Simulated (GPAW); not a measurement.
# TiAu (P-6m2) in GPAW: convergence with k mesh

Aim: find how far k mesh must go before the results for TiAu settle, at RPBE. This setting moves, with any that are tied to it; all else stays.

Program: GPAW 26.7.0. These are calculated values, not measurements. Logs are shortened: lines on timing, memory, paths and dates and some standing lists are left out, and cuts for length are marked. The log counts tension as positive stress, the text compression.

## (1) Starting point

It takes space group P-6m2 (No. 187, hexagonal). Conventional cell: a = 2.986 Å, b = 2.986 Å, c = 4.554 Å, α = 90.00°, β = 90.00°, γ = 120.00°. Around Au (site symmetry -6m2) lie 6 Ti at 2.86 Å and 6 Au at 2.99 Å. Ti (site symmetry -6m2) has 6 Au at 2.86 Å and 6 Ti at 2.99 Å as nearest neighbours.

Measurements of this composition are mostly on another form, of space group No. 51.

## (2) With k mesh 2 × 2 × 2

run.py reads:

```python
from ase.dft.bandgap import bandgap
from ase.io import read, write
from ase.units import GPa
from gpaw import GPAW, PW

atoms = read('TiAu.xyz')

calc = GPAW(mode=PW(600),
            xc='RPBE',
            kpts={'size': (2, 2, 2), 'gamma': True},
            occupations={'name': 'fermi-dirac', 'width': 0.05},
            nbands=24,
            convergence={'density': 1e-05, 'energy': 1e-05},
            maxiter=100,
            txt='gpaw.txt')
atoms.calc = calc
energy = atoms.get_potential_energy()
forces = atoms.get_forces()
stress = atoms.get_stress()
calc.write('gs.gpw')
write('result.traj', atoms)
print(f'Energy: {energy:.6f} eV')
print('Forces (eV/A):')
print(forces.round(4))
print('Stress (GPa):', (stress / GPa).round(3))
print('Fermi level:', round(calc.get_fermi_level(), 4), 'eV')
print(f'Gap: {bandgap(calc)[0]:.4f} eV, direct: {bandgap(calc, direct=True)[0]:.4f} eV')
```

TiAu.xyz reads:

```xyz
2
Lattice="2.9864759274 0.0000000000 0.0000000000 -1.4932379637 2.5863640209 0.0000000000 0.0000000000 0.0000000000 4.5540180000" Properties=species:S:1:pos:R:3 pbc="T T T"
Au    -0.0000000001      1.7242426807      2.2770090000
Ti     0.0000000000      0.0000000000      0.0000000000
```

Potentials or basis: the program's PAW data sets (release 1.2.1) made for this functional, pw.

Started as:

```sh
OMP_NUM_THREADS=1 python run.py
```

Wall time 4.2 s (1 thread of Arm Neoverse V2, shared host); peak memory 0.14 GiB.

What came out:

| Quantity | Value |
| --- | --- |
| Free energy | -8.0540 eV |
| Pressure | 2.7 GPa |
| Band gap on the k mesh | none (metal or under the smearing width) |

## (3) With k mesh 3 × 3 × 2

run.py: that of step 2 with these lines changed.

```diff
@@ -9,3 +9,3 @@
             xc='RPBE',
-            kpts={'size': (2, 2, 2), 'gamma': True},
+            kpts={'size': (3, 3, 2), 'gamma': True},
             occupations={'name': 'fermi-dirac', 'width': 0.05},
```

TiAu.xyz is that of step 2.

Potentials or basis: the program's PAW data sets (release 1.2.1) made for this functional, pw.

Started as:

```sh
OMP_NUM_THREADS=1 python run.py
```

It took 5.4 s on 1 thread of Arm Neoverse V2, shared host; peak memory 0.14 GiB.

Results:

```yaml
Free_energy: -9.3655 eV
Pressure: 0.7 GPa
Band_gap_on_the_k_mesh: none (metal or under the smearing width)
```

## (4) With k mesh 4 × 4 × 3

run.py: that of step 3 with these lines changed.

```diff
@@ -9,3 +9,3 @@
             xc='RPBE',
-            kpts={'size': (3, 3, 2), 'gamma': True},
+            kpts={'size': (4, 4, 3), 'gamma': True},
             occupations={'name': 'fermi-dirac', 'width': 0.05},
```

TiAu.xyz is that of step 3.

Started as:

```sh
OMP_NUM_THREADS=1 python run.py
```

It took 6.5 s on 1 thread of Arm Neoverse V2, shared host; peak memory 0.14 GiB.

Results:

- Free energy: -9.0660 eV
- Pressure: 3.2 GPa
- Band gap on the k mesh: none (metal or under the smearing width)

## (5) With k mesh 5 × 5 × 3

run.py: that of step 4 with these lines changed.

```diff
@@ -9,3 +9,3 @@
             xc='RPBE',
-            kpts={'size': (4, 4, 3), 'gamma': True},
+            kpts={'size': (5, 5, 3), 'gamma': True},
             occupations={'name': 'fermi-dirac', 'width': 0.05},
```

TiAu.xyz is that of step 4.

Started as:

```sh
OMP_NUM_THREADS=1 python run.py
```

It took 7.3 s on 1 thread of Arm Neoverse V2, shared host; peak memory 0.14 GiB.

Results (log left out):

- Free energy: -9.1523 eV
- Pressure: 2.6 GPa
- Band gap on the k mesh: none (metal or under the smearing width)

## (6) With k mesh 7 × 7 × 4

run.py: that of step 5 with these lines changed.

```diff
@@ -9,3 +9,3 @@
             xc='RPBE',
-            kpts={'size': (5, 5, 3), 'gamma': True},
+            kpts={'size': (7, 7, 4), 'gamma': True},
             occupations={'name': 'fermi-dirac', 'width': 0.05},
```

TiAu.xyz is that of step 5.

Potentials or basis: the program's PAW data sets (release 1.2.1) made for this functional, pw.

Started as:

```sh
OMP_NUM_THREADS=1 python run.py
```

It took 15 s on 1 thread of Arm Neoverse V2, shared host; peak memory 0.15 GiB.

Results (log left out):

| Property | Result |
| --- | --- |
| Free energy | -9.1288 eV |
| Pressure | 3.0 GPa |
| Band gap on the k mesh | none (metal or under the smearing width) |

## (7) With k mesh 8 × 8 × 5

run.py: that of step 6 with these lines changed.

```diff
@@ -9,3 +9,3 @@
             xc='RPBE',
-            kpts={'size': (7, 7, 4), 'gamma': True},
+            kpts={'size': (8, 8, 5), 'gamma': True},
             occupations={'name': 'fermi-dirac', 'width': 0.05},
```

TiAu.xyz is that of step 6.

Started as:

```sh
OMP_NUM_THREADS=1 python run.py
```

Run time: 19 s. Hardware: 1 thread of Arm Neoverse V2, shared host; peak memory 0.16 GiB.

It converged, with:

```
Free energy            : -9.1458 eV
Pressure               : 2.7 GPa
Band gap on the k mesh : none (metal or under the smearing width)
```

## (8) With k mesh 9 × 9 × 5

run.py: that of step 7 with these lines changed.

```diff
@@ -9,3 +9,3 @@
             xc='RPBE',
-            kpts={'size': (8, 8, 5), 'gamma': True},
+            kpts={'size': (9, 9, 5), 'gamma': True},
             occupations={'name': 'fermi-dirac', 'width': 0.05},
```

TiAu.xyz is that of step 7.

Started as:

```sh
OMP_NUM_THREADS=1 python run.py
```

Run time: 23 s. Hardware: 1 thread of Arm Neoverse V2, shared host; peak memory 0.16 GiB.

It converged, with:

| Property | Result |
| --- | --- |
| Free energy | -9.1398 eV |
| Pressure | 2.9 GPa |
| Band gap on the k mesh | none (metal or under the smearing width) |

## (9) With k mesh 11 × 11 × 7

run.py: that of step 8 with these lines changed.

```diff
@@ -9,3 +9,3 @@
             xc='RPBE',
-            kpts={'size': (9, 9, 5), 'gamma': True},
+            kpts={'size': (11, 11, 7), 'gamma': True},
             occupations={'name': 'fermi-dirac', 'width': 0.05},
```

TiAu.xyz is that of step 8.

Potentials or basis: the program's PAW data sets (release 1.2.1) made for this functional, pw.

Started as:

```sh
OMP_NUM_THREADS=1 python run.py
```

It took 39 s on 1 thread of Arm Neoverse V2, shared host; peak memory 0.18 GiB.

It converged, with:

```yaml
Free_energy: -9.1421 eV
Pressure: 2.9 GPa
Band_gap_on_the_k_mesh: none (metal or under the smearing width)
```

## (10) With k mesh 14 × 14 × 8

run.py: that of step 9 with these lines changed.

```diff
@@ -9,3 +9,3 @@
             xc='RPBE',
-            kpts={'size': (11, 11, 7), 'gamma': True},
+            kpts={'size': (14, 14, 8), 'gamma': True},
             occupations={'name': 'fermi-dirac', 'width': 0.05},
```

TiAu.xyz is that of step 9.

Potentials or basis: the program's PAW data sets (release 1.2.1) made for this functional, pw.

Started as:

```sh
OMP_NUM_THREADS=1 python run.py
```

gpaw.txt:

```text
__  _  _
 | _ |_)|_||  |
 |__||  | ||/\| - 26.7.0

Input parameters:
  mode=PW(ecut=600.0),
  convergence={'density': 1e-05, 'energy': 1e-05},
  kpts=MonkhorstPack(size=(14, 14, 8), gamma=True),
  maxiter=100,
  nbands=24,
  occupations=Occupations(name='fermi-dirac', width=0.05),
  xc=XC(name='RPBE')

Diagonalizing LCAO Hamiltonian
Converting LCAO to pw mode

         Au

       Ti

Atoms  # Å, Bohr magnetons
|   | symbol |         x |        y |        z |    initial magnetic moments |
|---|--------|-----------|----------|----------|-----------------------------|
| 0 |     Au | -0.000000 | 1.724243 | 2.277009 | ( 0.0000,  0.0000,  0.0000) |
| 1 |     Ti |  0.000000 | 0.000000 | 0.000000 | ( 0.0000,  0.0000,  0.0000) |

Unit cell  # Å
| periodic |         x |        y |        z |  lengths |     angles |
|----------|-----------|----------|----------|----------|------------|
|      yes |  2.986476 | 0.000000 | 0.000000 | 2.986476 |  90.000000 |
|      yes | -1.493238 | 2.586364 | 0.000000 | 2.986476 |  90.000000 |
|      yes |  0.000000 | 0.000000 | 4.554018 | 4.554018 | 120.000000 |

Number of symmetries: 12
Symmetry operations  # r_c * U_cc + t_c -> r_c
|    | kind |            matrix            |
|----|------|------------------------------|
|  0 |  σ   |  1, 1, 0,  0,-1, 0,  0, 0, 1 |
|  1 |  C2  |  1, 1, 0,  0,-1, 0,  0, 0,-1 |
|  2 |  E   |  1, 0, 0,  0, 1, 0,  0, 0, 1 |
|  3 |  σ   |  1, 0, 0,  0, 1, 0,  0, 0,-1 |
|  4 |  C3  |  0, 1, 0, -1,-1, 0,  0, 0, 1 |
|  5 |  S3  |  0, 1, 0, -1,-1, 0,  0, 0,-1 |
|  6 |  σ   |  0,-1, 0, -1, 0, 0,  0, 0, 1 |
|  7 |  C2  |  0,-1, 0, -1, 0, 0,  0, 0,-1 |
|  8 |  σ   | -1, 0, 0,  1, 1, 0,  0, 0, 1 |
|  9 |  C2  | -1, 0, 0,  1, 1, 0,  0, 0,-1 |
| 10 |  C3  | -1,-1, 0,  1, 0, 0,  0, 0, 1 |
| 11 |  S3  | -1,-1, 0,  1, 0, 0,  0, 0,-1 |

BZ-sampling:
  Number of BZ points: 1568
  Number of IBZ points: 120

  Monkhorst-Pack size: [14, 14, 8]
  Monkhorst-Pack shift: [0.03571428571428571, 0.03571428571428571, 0.0625]

K-points  # in reciprocal-cell coordinates
|     |                                coordinates |     weight |
|-----|--------------------------------------------|------------|
|   0 | (  0.00000000,   0.00000000,   0.00000000) | 0.00063776 |
|   1 | (  0.00000000,   0.00000000,   0.12500000) | 0.00127551 |
|   2 | (  0.00000000,   0.00000000,   0.25000000) | 0.00127551 |
|   3 | (  0.00000000,   0.00000000,   0.37500000) | 0.00127551 |
|   4 | (  0.00000000,   0.00000000,   0.50000000) | 0.00063776 |
|   5 | (  0.07142857,   0.00000000,   0.00000000) | 0.00382653 |
|   6 | (  0.07142857,   0.00000000,   0.12500000) | 0.00765306 |
|   7 | (  0.07142857,   0.00000000,   0.25000000) | 0.00765306 |
|   8 | (  0.07142857,   0.00000000,   0.37500000) | 0.00765306 |
|   9 | (  0.07142857,   0.00000000,   0.50000000) | 0.00382653 |
| ... |                                            |            |
| 119 | (  0.50000000,   0.50000000,   0.50000000) | 0.00191327 |

Plane wave coefficients: 1192
Cutoff: 600.0 eV

Spin-components: 1 (collinear spins)
Bands:           24
Projectors:      12
Spin-degeneracy: 2
Datatype:        complex128

Parallelization:
  kpt:    1
  domain: 1
  band:   1

Density:
  Valence electrons: 23.0
  Components: 1
  Grid points: [18 18 27]
  Charge: 0.0  # |e|

Potential:
  Grid points: [18 18 27]

species:
  Au:
    name:    Gold
    Z:       79.0
    valence: 11
    core:    68
    charge:  0.0  # [|e|]
    compensation charges:
      type: gauss
      rc: 0.42  # [Å]
      lmax: 2
    cutoffs:
      filter: 2.33  # [Å]
      core: 2.81  # [Å]
    projectors
    | kind |    occ | energy [eV] | rcut [Å] |
    |------|--------|-------------|----------|
    |   6s |  1.000 |      -5.611 |    1.323 |
    |   6p |  0.000 |      -0.793 |    1.323 |
    |   5d | 10.000 |      -6.824 |    1.323 |
    |    s |        |      21.600 |    1.323 |
    |    p |        |      26.419 |    1.323 |
    |    d |        |      20.388 |    1.323 |

    Using partial waves for Au as LCAO basis

  Ti:
    name:    Titanium
    Z:       22.0
    valence: 12
    core:    10
    charge:  0.0  # [|e|]
    compensation charges:
      type: gauss
      rc: 0.38  # [Å]
      lmax: 2
    cutoffs:
      filter: 2.23  # [Å]
      core: 1.02  # [Å]
    projectors
    | kind |    occ | energy [eV] | rcut [Å] |
    |------|--------|-------------|----------|
    |   3s |  2.000 |     -62.726 |    1.270 |
    |   4s |  2.000 |      -4.420 |    1.270 |
    |   3p |  6.000 |     -38.898 |    1.058 |
    |   4p |  0.000 |      -1.472 |    1.058 |
    |   3d |  2.000 |      -4.207 |    1.058 |
    |    d |        |      23.004 |    1.058 |

    Using partial waves for Ti as LCAO basis

Reference energy: -539841.744933  # eV

eigensolver:
  PPCG
  Converge bands: occupied
  niter=2

density mixing:
  MSR1-Mixer
  Pratt-step length: 0.05
  Maximum mixing coefficient: 0.75
  Old densities: 10
  SVD Regularization: 0.005
  Good broyden scale: 1.0
  Trust region scale: 1.0
  Backstep threshold: 4.0
  History deletion threshold: 6.0
  Fourier metric: weight=20.0, sigma=0.015

occupation numbers:
  Fermi-Dirac:
    width: 0.0500  # eV

poisson solver:
  ecut: 4800.0  # eV

xc functional:
  name: RPBE with 2 nearest neighbor stencil

convergence criteria:
- Maximum integral of absolute [dens]ity change: 1e-05 electrons / valence electron
- Maximum [total energy] change in last 3 cyles: 1e-05 eV / valence electron
- Maximum integral of absolute [eigenst]ate change: 4e-08 eV^2 / valence electron
maximum number of iterations: 100

SCF iterations
|iter     | |      energy | eigst |  dens |
|---------|-|-------------|-------|-------|
|iter:   1| |  -11.480403 | -0.00 |       |
|iter:   2| |  -10.104059 | -2.18 | -0.84 |
|iter:   3| |   -9.396406 | -2.21 | -1.07 |
|iter:   4| |   -9.135161 | -2.05 | -1.31 |
|iter:   5| |   -9.128225 | -3.67 | -1.96 |
|iter:   6| |   -9.126681 | -3.13 | -2.15 |
|iter:   7| |   -9.125292 | -4.68 | -2.48 |
|iter:   8| |   -9.125162 | -5.47 | -2.98 |
|iter:   9| |   -9.125170c| -6.50 | -3.76 |
|iter:  10| |   -9.125169c| -7.81c| -4.25 |
|iter:  11| |   -9.125168c| -7.64c| -4.75 |
|iter:  12| |   -9.125168c| -8.70c| -5.72c|

Converged in 12 steps
Energy contributions relative to reference atoms: (reference = -539841.744933)

Energy contributions:
  Kinetic:          -9.701066
  Coulomb:           7.009145
  Zero:              0.215292
  External:          0.000000
  Xc:               -6.632973
  Entropy:          -0.031133
  Spinorbit:         0.000000
  ----------------------------
  Free energy:      -9.140734
  Extrapolated:     -9.125168

dipole moment: (-7.758610, -6.475077, -14.466365)  # |e|*Ang

Fermi level: 9.319
Eigenvalues  # (at kpt = [0.000, 0.000, 0.000])
| band index |      eig [eV] | occ [0-2] |
|------------|---------------|-----------|
|          0 |       -47.884 |     2.000 |
|        ... |               |           |
|          3 |       -23.802 |     2.000 |
|          4 |         0.754 |     2.000 |
|          5 |         3.211 |     2.000 |
|          6 |         4.578 |     2.000 |
|          7 |         4.578 |     2.000 |
|          8 |         5.522 |     2.000 |
[... 8 lines left out ...]
|         17 |        23.566 |     0.000 |
|         18 |        26.365 |     0.000 |
|        ... |               |           |
|         23 |        29.520 |     0.000 |

No gap
No difference between direct/indirect transitions

Forces  # eV/Ang
|        x |       y |       z |
|----------|---------|---------|
| -0.00000 | 0.00000 | 0.00000 |  # Au   0
| -0.00000 | 0.00000 | 0.00000 |  # Ti   1

Stress tensor  # eV/Ang^3
|         x |         y |         z |
|-----------|-----------|-----------|
| -0.018519 | -0.000000 |  0.000000 |
| -0.000000 | -0.018519 |  0.000000 |
|  0.000000 |  0.000000 | -0.016998 |

# Writing to gs.gpw (mode='')
```

Wall time 69 s (1 thread of Arm Neoverse V2, shared host); peak memory 0.22 GiB.

Results:

```yaml
Free_energy: -9.1407 eV
Pressure: 2.9 GPa
Band_gap_on_the_k_mesh: none (metal or under the smearing width)
```

## (11) Result

```csv
k mesh,"energy less the tightest run, at zero smearing (meV/atom)",pressure (GPa),SCF cycles,CPU time (s),peak memory (GiB)
2 × 2 × 2,539.92,2.70,11,4.1,0.14
3 × 3 × 2,-113.73,0.69,12,5.4,0.14
4 × 4 × 3,36.29,3.25,12,6.5,0.14
5 × 5 × 3,-7.85,2.58,11,7.3,0.14
7 × 7 × 4,6.41,3.04,11,15,0.15
8 × 8 × 5,-2.54,2.74,12,19,0.16
9 × 9 × 5,0.00,2.92,12,23,0.16
11 × 11 × 7,-1.24,2.88,12,39,0.18
14 × 14 × 8,0.00,2.89,12,69,0.22
```

Against the tightest run, the pressure stays within 0.1 GPa from 9 × 9 × 5 on. Not settled before the last step: the energy (to 1 meV/atom). Meshes of other sizes hit other points, so gaps and Fermi surfaces needn't settle smoothly. The tightest run that finished is the yardstick and may itself not be fully converged.

Caveats: with these Cu and Au data sets, volumes or pressures lay over 1.5 % or 2 GPa off other programs in two to four cells of ten.
